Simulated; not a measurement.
Runs of the program on FeO2. Symmetry: R-3m, No. 166, trigonal system. The conventional cell has a = 2.992 Å, b = 2.992 Å, c = 14.763 Å, α = 90.00°, β = 90.00°, γ = 120.00°. Fe (site symmetry -3m) has 6 O at 1.98 Å as nearest neighbours. O (site symmetry 3m) is surrounded by 3 Fe at 1.98 Å. The cell comes from a database or a generator and needn't be the stable form of this composition.

| task | level | U | cutoff (eV) | hubbard projectors | double counting | points for each segment of the path | gap on the mesh (eV) | pressure (GPa) | moment (μB) | largest force (eV/Å) |
| --- | --- | --- | --- | --- | --- | --- | --- | --- | --- | --- |
| projected density of states | PBEsol+U | Fe d U = 3 eV | 420 | ortho-atomic (the default) | fll (the default) | - | none | -7.4 | 4.00 | 0.54 |
| band structure | r2SCAN | - | 500 | - | - | 14 | none | -10.5 | 4.00 | - |
| projected density of states | PBEsol | - | 420 | - | - | - | none | -24.6 | 2.00 | 1.64 |
| band structure | LDA | - | 420 | - | - | 14 | none | -29.5 | 2.00 | 2.02 |
| projected density of states | PBEsol+U | Fe d U = 8 eV | 420 | ortho-atomic (the default) | fll (the default) | - | none | (c) | 4.00 | (a) |
| projected density of states | PBEsol+U | Fe d U = 4 eV | 420 | ortho-atomic (the default) | fll (the default) | - | none | (b) | 4.00 | 0.42 |
| projected density of states | PBEsol+U | Fe d U = 6 eV | 420 | ortho-atomic (the default) | fll (the default) | - | none | -2.7 | 4.00 | 0.18 |

Alike in all rows: potentials or basis built-in PAW; spin collinear, ferromagnetic start; cell as given; k mesh 10 × 10 × 10; smearing fermi-dirac 0.05 eV.

Estimate the missing entries.

(a) 0.03; (b) -5.9; (c) 0.3.

Caveats: a cell with one magnetic atom can't hold antiferromagnetic order, which such compounds often take; the PAW data sets come from PBE, with cores solved anew for the run's functional, which leaves a small shift of forces and pressure; the magnetic or orbital state may not be the lowest (some runs); the density of states is complete only up to the lowest level of the last band computed (some runs); semilocal functionals often make such compounds metallic where correlation or magnetic order opens a gap, which also shifts bond lengths (some runs); forces of over 1 eV/Å show positions far from the minimum, so gaps and moduli don't describe the material at rest (some runs); the pressure on the cell as given is tens of GPa (some runs).

A k mesh can miss the band edges.

A gap of «none» marks a metal or a gap under the smearing width.

Not every run made on this cell is shown here.

Time and hardware: 7 timed runs behind this (inputs of 3 atoms) took 5.5 s to 2.6 min of wall time each (median 20 s), on 2 threads of Arm Neoverse V2 or Intel Xeon 6975P-C (Granite Rapids). For example: LDA band structure, 5.5 s; r2SCAN band structure, 23 s. Launch command: `dft run input.yaml --threads 2 --pin off --max-ram 5632MiB --backend cpu --events-out ev --progress --plain --runs-dir out`. This isn't a like-for-like benchmark. The hosts were shared, and the program was a development build.
